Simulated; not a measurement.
## CaSi2 (P-3m1) under several functionals

Plane-wave DFT with scalar-relativistic PAW potentials. The same structure was relaxed (cell and atoms, symmetry kept) in separate runs at each level. No spin polarisation.

**Question.** How do the levels LDA, PBE, PBE+D3(BJ), PBEsol, r2SCAN compare?

**Answer.**
```tsv
level	cutoff (eV)	k mesh	V (Å³/atom)	a (Å)	c (Å)	B0 (GPa)
LDA	420	12×12×10	20.107	3.847	4.705	–
PBE+D3(BJ)	420	12×12×10	20.600	3.862	4.785	–
PBEsol	420	12×12×10	20.788	3.874	4.797	–
r2SCAN	500	12×12×8	21.429	3.882	4.927	–
PBE	420	12×12×10	21.575	3.894	4.929	55
```

The usual order of volumes, LDA < PBEsol < PBE, holds here (20.107, 20.788, 21.575 Å³/atom). As a rule LDA overbinds; PBEsol, built on the gradient expansion of slowly varying densities, lies between LDA and PBE; PBE's stronger gradient term for exchange weakens bonds. Adding D3 to PBE changes the volume by -4.5 %; the term is attractive, so it pulls cells in. In metals the pairwise form ignores screening by the conduction electrons and often pulls in too far. r2SCAN lies 0.7 % under PBE in volume.

Cost: 12 of the runs behind this (inputs of 3 atoms) took 20 to 55 s of wall time each (median 24 s), on one thread of Arm Neoverse V1 or Intel Xeon Platinum 8559C (Emerald Rapids), where recorded. Some hosts were shared, and the program was a development build.
